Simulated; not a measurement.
Notes on Bi2TeSe2

```yaml
crystal:
  lattice:
    - [2.11519, 1.22120, 9.82233]
    - [-2.11519, 1.22120, 9.82233]
    - [0.00000, -2.44241, 9.82233]
  atoms:
    - { symbol: Bi, position: [0.39806, 0.39806, 0.39806] }
    - { symbol: Bi, position: [0.60194, 0.60194, 0.60194] }
    - { symbol: Se, position: [0.21160, 0.21160, 0.21160] }
    - { symbol: Se, position: [0.78840, 0.78840, 0.78840] }
    - { symbol: Te, position: [0.00000, 0.00000, 0.00000] }
```

Level: PBE, no spin polarisation; 420 eV; 7×7×7 Γ-centred mesh; fermi-dirac occupations (width 0.0123 eV); the program, fixed geometry.

(1) Is it stable against the elements?

(2) Which orbitals make up the band edges?

(3) Describe some of the short contacts.

(4) Where is the largest force?

(5) What is the band gap?

Origin: a database entry at a rescaled volume. Caveats: no spin-orbit coupling, which can shift this gap by tenths of an eV; atoms or cell far from equilibrium.

## Answers

(1) -0.23 eV an atom against the elements' usual phases (free molecules for gases, crystals otherwise, with no correction for O₂ or N₂), so it is bound against them; other compounds may still compete. Relaxing would lower it.

(2) Within 0.7 eV of the edges, the states project mainly on Se p (62 %) and Te p (22 %) below the gap and on Bi p (62 %) and Se p (24 %) above it.

(3) Bi–Se at 2.96 Å: least valence density 0.28 e/Å³ and ELF 0.45 there. Bi–Te at 3.10 Å: least valence density 0.26 e/Å³ and ELF 0.41 there. These are pseudo-fields; inside the PAW spheres they differ from the all-electron ones.

(4) The largest is on Bi2 (and as large on other atoms): 1.79 eV/Å, components (0.00, 0.00, -1.79). It makes 55° with the line to a nearest neighbour, Se3 at 2.96 Å.

(5) The gap is 0.51 eV, direct at the points sampled.

The run behind this (5 atoms in its input) took 60 s on one thread (processor not recorded). The program was a development build.
